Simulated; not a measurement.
The system is Al2Cu (Khatyrkite).

```
Cu Al
1.0
    -3.03350    3.03350    2.43850
     3.03350   -3.03350    2.43850
     3.03350    3.03350   -2.43850
Cu Al
2 4
Direct
  0.25000 0.25000 0.00000
  0.75000 0.75000 0.00000
  0.34190 0.15810 0.50000
  0.84190 0.34190 0.18380
  0.65810 0.84190 0.50000
  0.15810 0.65810 0.81620
```

Base run:

- Program: an electronic-structure code
- Functional: PBE
- Potentials or basis: all-electron LAPW, scalar-relativistic
- Cutoff: 305 eV
- Density cutoff: 1218 eV
- Basis error allowed: 0.002 eV/atom
- k mesh: 7 × 7 × 7
- Occupations: fermi-dirac, width 0.05 eV
- Spin: no spin polarisation

Its results: pressure -0.3 GPa.

The run is repeated on the same cell with these changes: functional from PBE to r2SCAN. What comes out?

Pressure -3.9 GPa.

Not every run made on this cell is shown here.

Wall-clock times with 6 atoms in the input: PBE band structure, 24 s; r2SCAN band structure, 26 s. They ran on 4 threads of Arm Neoverse V1. This isn't a like-for-like benchmark. The hosts were shared, so the times are rough. The program was a development build.
